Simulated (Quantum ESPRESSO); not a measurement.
Runs of Quantum ESPRESSO 7.5 on BN. The structure is hexagonal, space group P6_3/mmc (No. 194). Conventional cell: a = 2.498 Å, b = 2.498 Å, c = 6.636 Å, α = 90.00°, β = 90.00°, γ = 120.00°. N (site symmetry -6m2) is surrounded by 3 B at 1.44 Å. Around B (site symmetry -6m2) lie 3 N at 1.44 Å. 

```csv
share of exact exchange,gap on the mesh (eV)
0.15,6.00
0.25,6.86
0.35,(b)
0.05,(a)
0.5,9.05
```

Alike in all rows: task single point; level PBE0; potentials or basis SG15 PBE 1.2; no spin polarisation; cell as given; k mesh 4 × 4 × 1; cutoff (eV) 1197; smearing fixed; the mesh is coarse, so values aren't converged.

**Question.** Fill in the values left out.

**Answer.** (a) 5.15; (b) 7.73.

Caveats: all runs use coarse meshes; the mesh is coarse for exact exchange, which widens gaps; an odd mesh through Γ misses points on the zone boundary, where band edges often lie.

Runs at the PBE level aren't shown here.

Cost: 5 timed runs behind this (PBE0 single point; inputs of 4 atoms) took 18 to 38 s of wall time each (median 24 s), on 2 MPI ranks of Intel Xeon Platinum 8259CL (Skylake/Cascade Lake). The hosts were shared, so the times are rough.
